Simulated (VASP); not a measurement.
# MoSe2 in VASP: equation of state

Aim: energy against volume of MoSe2 in PBE, for its equilibrium volume and stiffness.

Program: VASP 6.6.1. These are calculated values, not measurements. Logs are shortened: lines on timing, memory, paths and dates and some standing lists are left out, and cuts for length are marked.

### 1 The structure

The cell holds a slab with vacuum, 3 atoms: a = 3.320 Å, b = 3.320 Å, c = 17.591 Å, α = 90.00°, β = 90.00°, γ = 120.00°.

### 2 Equation of state, PBE, 52.63 Å³/atom (volume scaled by 0.94)

Input file INCAR:

```
PREC = Accurate
ENCUT = 520
EDIFF = 1E-7
ISMEAR = -1
SIGMA = 0.05
LREAL = F
LASPH = T
NELM = 100
ALGO = Normal
ISIF = 2
LWAVE = F
LCHARG = F
GGA = PE
NBANDS = 20
```

Input file KPOINTS:

```
Automatic mesh
0
Gamma
  9 9 2
```

Input file POSCAR:

```
MoSe2
1.0
    3.2525833579      0.0000000000      0.0000000000
   -1.6262916790      2.8168198159      0.0000000000
    0.0000000000      0.0000000000     17.2321468386
Mo Se
1 2
Direct
    0.0000000000      0.0000000000      0.0000000000
    0.3333333333      0.6666666667      0.9059876900
    0.3333333333      0.6666666667      0.0940123100
```

Potentials or basis: VASP PAW PBE potentials, release 64 (Mo_sv, Se).

Run with:

```sh
cat potpaw_PBE.64/Mo_sv/POTCAR potpaw_PBE.64/Se/POTCAR > POTCAR
mpirun -np 1 vasp_std > vasp.out
```

OUTCAR:

```text
PREC = Accurate
   ENCUT = 520
   EDIFF = 1E-7
   ISMEAR = -1
   LREAL = F
   LASPH = T
   NELM = 100
   ISIF = 2
   GGA = PE

 Found     24 irreducible k-points:

 Following reciprocal coordinates:
            Coordinates               Weight
  0.000000  0.000000  0.000000      1.000000
  0.111111  0.000000  0.000000      6.000000
  0.222222 -0.000000  0.000000      6.000000
  0.333333  0.000000  0.000000      6.000000
  0.444444 -0.000000  0.000000      6.000000
  0.111111  0.111111  0.000000      6.000000
   k-points           NKPTS =     24   k-points in BZ     NKDIM =     24   number of bands    NBANDS=     20
   number of dos      NEDOS =    301   number of ions     NIONS =      3
   total plane-waves  NPLWV =  73728
   dimension x,y,z NGX =    24 NGY =   24 NGZ =  128
   dimension x,y,z NGXF=    48 NGYF=   48 NGZF=  256
   ions per type =               1   2
   NGX,Y,Z   is equivalent  to a cutoff of  12.27, 12.27, 12.35 a.u.
   NGXF,Y,Z  is equivalent  to a cutoff of  24.53, 24.53, 24.70 a.u.
 SYSTEM =  unknown system
   PREC   = accura    normal or accurate (medium, high low for compatibility)
   ISTART =      0    job   : 0-new  1-cont  2-samecut
   ICHARG =      2    charge: 1-file 2-atom 10-const
   ISPIN  =      1    spin polarized calculation?
   LNONCOLLINEAR =      F non collinear calculations
   LSORBIT =      F    spin-orbit coupling
   LASPH  =      T    aspherical Exc in radial PAW
   ENCUT  =  520.0 eV  38.22 Ry    6.18 a.u.   6.05  6.05 32.04*2*pi/ulx,y,z
   NELM   =    100;   NELMIN=  2; NELMDL= -5     # of ELM steps
   EDIFF  = 0.1E-06   stopping-criterion for ELM
   LREAL  =      F    real-space projection
   EDIFFG = 0.1E-05   stopping-criterion for IOM
   NSW    =      0    number of steps for IOM
   IBRION =     -1    ionic relax: 0-MD 1-quasi-New 2-CG
   NFREE  =      0    steps in history (QN), initial steepest desc. (CG)
   ISIF   =      2    stress and relaxation
   ISYM   =      2    0-nonsym 1-usesym 2-fastsym
   POTIM  = 0.5000    time-step for ionic-motion
   TEBEG  =    0.0;   TEEND  =   0.0 temperature during run
   PSTRESS=    0.0 pullay stress
   NELECT =      26.0000    total number of electrons
   NUPDOWN=      -1.0000    fix difference up-down
   EMIN   =  10.00;   EMAX   =-10.00  energy-range for DOS
   EFERMI =   0.00;   METHOD = LEGACY
   ISMEAR =    -1;   SIGMA  =   0.05  broadening in eV -4-tet -1-fermi 0-gaus
   EFERMI_NEDOS =   21; number of points for ismear=-14 and -15
   IALGO  =     38    algorithm
   IMIX   =      4    mixing-type and parameters
     AMIX     =   0.40;   BMIX     =  1.00
     AMIX_MAG =   1.60;   BMIX_MAG =  1.00
  volume/ion in A,a.u.               =      52.63       355.14
  Fermi-wavevector in a.u.,A,eV,Ry     =   0.897340  1.695727 10.955668  0.805219
  Thomas-Fermi vector in A             =   2.019912
   LORBIT       =      0    0 simple, 1 ext, 2 COOP (PROOUT), +10 PAW based schemes
   GGA     = PE    functional components
   LHFCALC =     F    Hartree Fock is set to
   AEXX    =    0.0000 exact exchange contribution
   IVDW    =     0    specifies the selected vdW correction
   LEPSILON=     F    determine dielectric tensor
   LRPA    =     F    only Hartree local field effects (RPA)
 non-spin polarized calculation
  energy-cutoff  :      520.00
  volume of cell :      157.88
 maximum number of plane-waves:      4308
   NGX = 13   NGY = 13   NGZ = 65

 number of electron      26.0000000 magnetization

 Free energy of the ion-electron system (eV)
  ---------------------------------------------------
  ext. energy  EPLUGINS =         0.00000000
  ---------------------------------------------------
  free energy    TOTEN  =       -19.85462391 eV

  energy without entropy =      -19.85462390  energy(sigma->0) =      -19.85462391

 E-fermi :  -0.2288     XC(G=0):  -4.6249

 val. band max:       -1.0105214445   @ k =   0.3333   0.3333   0.0000
 cond. band min:       0.5511662826   @ k =   0.3333   0.3333   0.0000
 fundamental gap:      1.5616877271
 Fermi energy:        -0.2288346117

 k-point     1 :       0.0000    0.0000    0.0000
  band No.  band energies     occupation
      1     -61.7171      2.00000
      2     -35.9237      2.00000
      3     -35.7088      2.00000
      4     -35.7088      2.00000
      5     -15.5094      2.00000
      6     -14.3203      2.00000
[... 12 lines left out ...]
     19       4.1157      0.00000
     20       4.9056      0.00000

 k-point     2 :       0.1111    0.0000    0.0000
  band No.  band energies     occupation
      1     -61.7137      2.00000
      2     -35.9157      2.00000
      3     -35.7459      2.00000
      4     -35.7171      2.00000
      5     -15.3284      2.00000
      6     -14.2294      2.00000
[... 12 lines left out ...]
     19       4.3582      0.00000
     20       5.3573      0.00000

 k-point     3 :       0.2222   -0.0000    0.0000
  band No.  band energies     occupation
      1     -61.7050      2.00000
      2     -35.8954      2.00000
      3     -35.8389      2.00000
      4     -35.7383      2.00000
      5     -14.8313      2.00000
      6     -13.9808      2.00000
[... 12 lines left out ...]
     19       5.0307      0.00000
     20       6.0131      0.00000

 k-point     4 :       0.3333    0.0000    0.0000
  band No.  band energies     occupation
      1     -61.6951      2.00000
      2     -35.9429      2.00000
      3     -35.8722      2.00000
      4     -35.7622      2.00000
      5     -14.1699      2.00000
      6     -13.6565      2.00000
[... 12 lines left out ...]
     19       5.9433      0.00000
     20       6.5451      0.00000

 k-point     5 :       0.4444   -0.0000    0.0000
  band No.  band energies     occupation
      1     -61.6886      2.00000
      2     -36.0098      2.00000
      3     -35.8570      2.00000
      4     -35.7777      2.00000
      5     -13.6490      2.00000
      6     -13.4119      2.00000
[... 12 lines left out ...]
     19       6.4442      0.00000
     20       6.5732      0.00000

 k-point     6 :       0.1111    0.1111    0.0000
  band No.  band energies     occupation
      1     -61.7076      2.00000
      2     -35.9015      2.00000
      3     -35.8077      2.00000
      4     -35.7352      2.00000
      5     -14.9887      2.00000
      6     -14.0590      2.00000
[... 12 lines left out ...]
     19       4.8218      0.00000
     20       5.8579      0.00000

 [... further k-points ...]
[... 5 lines left out ...]
  --------------------------------------------------------------------------------------
  -------------------------------------------------------------------------------------
  Total        3.3833795      3.3833795      4.3690622     -0.0000000      0.0000000      0.0000000
  in kB       34.3347904     34.3347904     44.3375730     -0.0000000      0.0000000      0.0000000
  external PRESSURE =      37.6690512 kB  Pullay stress =       0.0000000 kB

 VOLUME and BASIS-vectors are now :
 -----------------------------------------------------------------------------
  energy-cutoff  :      520.00
  volume of cell :      157.88
      direct lattice vectors                 reciprocal lattice vectors
     3.252583358  0.000000000  0.000000000     0.307447924  0.177505142  0.000000000
    -1.626291679  2.816819816  0.000000000     0.000000000  0.355010283  0.000000000
     0.000000000  0.000000000 17.232146839     0.000000000  0.000000000  0.058031075

 POSITION                                       TOTAL-FORCE (eV/Angst)
 -----------------------------------------------------------------------------------
      0.00000      0.00000      0.00000        -0.000000     -0.000000     -0.000000
     -0.00000      1.87788     15.61211         0.000000      0.000000     -1.350813
     -0.00000      1.87788      1.62003         0.000000     -0.000000      1.350813
 -----------------------------------------------------------------------------------
    total drift:                                0.000000     -0.000000     -0.000000

  FREE ENERGIE OF THE ION-ELECTRON SYSTEM (eV)
  ---------------------------------------------------
  free  energy   TOTEN  =       -19.8546239144 eV

  energy  without entropy=      -19.8546239002  energy(sigma->0) =      -19.85462391
```

It took 2.7 min on 1 thread of Intel Xeon Platinum 8375C at 2.90GHz (Ice Lake), shared host; peak memory 0.28 GiB.

What came out:

* Free energy: -19.8546 eV
* Largest force: 1.351 eV/Å
* Band gap on the k mesh: 1.56 eV, direct

### 3 Equation of state, PBE, 53.75 Å³/atom (volume scaled by 0.96)

Input file INCAR:

```
PREC = Accurate
ENCUT = 520
EDIFF = 1E-7
ISMEAR = -1
SIGMA = 0.05
LREAL = False
LASPH = True
NELM = 100
ALGO = Normal
ISIF = 2
LWAVE = False
LCHARG = False
GGA = PE
NBANDS = 20
```

KPOINTS is that of step 2.

Input file POSCAR:

```
MoSe2
1.0
    3.2754896292      0.0000000000      0.0000000000
   -1.6377448146      2.8366572287      0.0000000000
    0.0000000000      0.0000000000     17.3535039837
Mo Se
1 2
Direct
    0.0000000000      0.0000000000      0.0000000000
    0.3333333333      0.6666666667      0.9059876900
    0.3333333333      0.6666666667      0.0940123100
```

Potentials or basis: VASP PAW PBE potentials, release 64 (Mo_sv, Se).

Run with:

```sh
cat potpaw_PBE.64/Mo_sv/POTCAR potpaw_PBE.64/Se/POTCAR > POTCAR
mpirun -np 1 vasp_std > vasp.out
```

It took 2 min on 1 thread of Intel Xeon Platinum 8375C at 2.90GHz (Ice Lake), shared host; peak memory 0.3 GiB.

The run converged. Its results:

```yaml
Free_energy: -19.9209 eV
Largest_force: 0.965 eV/Å
Band_gap_on_the_k_mesh: 1.52 eV, direct
```

### 4 Equation of state, PBE, 54.87 Å³/atom (volume scaled by 0.98)

Input file INCAR:

```
SYSTEM = MoSe2
PREC = Accurate ; ENCUT = 520
EDIFF = 1E-7 ; ISMEAR = -1
SIGMA = 0.05 ; LREAL = .False.
LASPH = .True. ; NELM = 100
ALGO = Normal ; ISIF = 2
LWAVE = .False. ; LCHARG = .False.
GGA = PE ; NBANDS = 20
```

Input file KPOINTS:

```
regular mesh
0
Gamma
  9 9 2
  0 0 0
```

Input file POSCAR:

```
MoSe2
1.0
    3.2980799267      0.0000000000      0.0000000000
   -1.6490399634      2.8562210002      0.0000000000
    0.0000000000      0.0000000000     17.4731871036
Mo Se
1 2
Direct
    0.0000000000      0.0000000000      0.0000000000
    0.3333333333      0.6666666667      0.9059876900
    0.3333333333      0.6666666667      0.0940123100
```

Run with:

```sh
cat potpaw_PBE.64/Mo_sv/POTCAR potpaw_PBE.64/Se/POTCAR > POTCAR
mpirun -np 1 vasp_std > vasp.out
```

Run time: 3.1 min. Hardware: 1 thread of Intel Xeon Platinum 8375C at 2.90GHz (Ice Lake), shared host; peak memory 0.35 GiB.

The run converged. Its results:

```
Free energy            : -19.9633 eV
Largest force          : 0.609 eV/Å
Band gap on the k mesh : 1.47 eV, direct
```

### 5 Equation of state, PBE, 57.11 Å³/atom (volume scaled by 1.02)

Input file INCAR:

```
PREC = Accurate ; ENCUT = 520
EDIFF = 1E-7 ; ISMEAR = -1
SIGMA = 0.05 ; LREAL = F
LASPH = T ; NELM = 80
ALGO = Normal ; ISIF = 2
LWAVE = F ; LCHARG = F
GGA = PE ; NBANDS = 20
```

Input file KPOINTS:

```
Automatic mesh
0
Gamma
  9 9 2
```

Input file POSCAR:

```
MoSe2
1.0
    3.3423547390      0.0000000000      0.0000000000
   -1.6711773696      2.8945641125      0.0000000000
    0.0000000000      0.0000000000     17.7077545178
Mo Se
1 2
Direct
    0.0000000000      0.0000000000      0.0000000000
    0.3333333333      0.6666666667      0.9059876900
    0.3333333333      0.6666666667      0.0940123100
```

Run with:

```sh
cat potpaw_PBE.64/Mo_sv/POTCAR potpaw_PBE.64/Se/POTCAR > POTCAR
mpirun -np 1 vasp_std > vasp.out
```

It took 4 min on 1 thread of Intel Xeon Platinum 8375C at 2.90GHz (Ice Lake), shared host; peak memory 0.35 GiB.

The run converged. Its results:

```
Free energy            : -19.9859 eV
Largest force          : 0.024 eV/Å
Band gap on the k mesh : 1.39 eV, direct
```

### 6 Equation of state, PBE, 58.23 Å³/atom (volume scaled by 1.04)

Input file INCAR:

```
SYSTEM = MoSe2
PREC = Accurate
ENCUT = 520
EDIFF = 1E-7
ISMEAR = -1
SIGMA = 0.05
LREAL = .FALSE.
LASPH = .TRUE.
NELM = 60
ALGO = Normal
ISIF = 2
LWAVE = .FALSE.
LCHARG = .FALSE.
GGA = PE
NBANDS = 20
```

Input file KPOINTS:

```
Automatic mesh
0
G
  9 9 2
  0 0 0
```

Input file POSCAR:

```
MoSe2
1.0
    3.3640589494      0.0000000000      0.0000000000
   -1.6820294747      2.9133605100      0.0000000000
    0.0000000000      0.0000000000     17.8227431588
Mo Se
1 2
Direct
    0.0000000000      0.0000000000      0.0000000000
    0.3333333333      0.6666666667      0.9059876900
    0.3333333333      0.6666666667      0.0940123100
```

Potentials or basis: VASP PAW PBE potentials, release 64 (Mo_sv, Se).

Run with:

```sh
cat potpaw_PBE.64/Mo_sv/POTCAR potpaw_PBE.64/Se/POTCAR > POTCAR
mpirun -np 1 vasp_std > vasp.out
```

It took 4.2 min on 1 thread of Intel Xeon Platinum 8375C at 2.90GHz (Ice Lake), shared host; peak memory 0.36 GiB.

The run converged. Its results:

| Item | Value |
| --- | --- |
| Free energy | -19.9703 eV |
| Largest force | 0.304 eV/Å |
| Band gap on the k mesh | 1.35 eV, direct |

(Part 1 of 2 ends here.)
